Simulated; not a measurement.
The system is SrAlSiH.

```
Sr Si Al H
1.0
     4.22939    0.00000    0.00000
    -2.11470    3.66276    0.00000
     0.00000    0.00000    4.96478
Sr Si Al H
1 1 1 1
Direct
  0.00000 0.00000 0.00018
  0.33333 0.66667 0.55473
  0.66667 0.33333 0.46043
  0.66667 0.33333 0.10765
```

The cell comes from a database or a generator and needn't be the stable form of this composition.

```yaml
Program: an electronic-structure code
Task: single point
Functional: PBE
Potentials_or_basis: built-in PAW
Cutoff: "420 eV (not typed: the program's choice for these potentials)"
k_mesh: 7 × 7 × 6
Occupations: fermi-dirac, width 0.05 eV
Spin: no spin polarisation
```

On this cell: pressure 0.0 GPa; largest force 0.025 eV/Å; band gap on the k mesh 0.63 eV, indirect (least direct gap 1.31 eV).

The same run follows on a disturbed copy (atoms moved at random, drawn with an rms of 0.05 Å):

```
Sr Si Al H
1.0
     4.22939    0.00000    0.00000
    -2.11470    3.66276    0.00000
     0.00000    0.00000    4.96478
Sr Si Al H
1 1 1 1
Direct
  0.98995 0.99020 0.98904
  0.34888 0.65717 0.56394
  0.66179 0.32463 0.46434
  0.66158 0.33800 0.11240
```

Problem. What changes?

Solution. The energy moves by +14.5 meV/atom; pressure 0.3 GPa; largest force 0.892 eV/Å; band gap on the k mesh 0.47 eV, indirect (least direct gap 1.12 eV).

Forces on the atoms (eV/Å):
```
Sr   0.122  0.079  0.301
Si  -0.873  0.122 -0.132
Al   0.638 -0.074 -0.154
H    0.114 -0.128 -0.015
```

Stress tensor (GPa, compression positive):
```
 0.45 -0.98 -0.44
-0.98  0.22  0.26
-0.44  0.26  0.24
```

Caveats: odd divisions of the mesh miss points on the zone boundary, where band edges often lie, so the gap on the mesh can be too wide.

A k mesh can miss the band edges.

Of two timed runs behind this (PBE single point; inputs of 4 atoms), the shorter took 3.2 s of wall time and the longer 9.3 s, on 2 threads of AMD EPYC 7R43 (Zen 3). Launch command: `dft run input.yaml --threads 2 --pin off --max-ram 5120MiB --backend cpu --events-out ev --progress --plain --runs-dir out`. The hosts were shared with other jobs. The program was a development build.
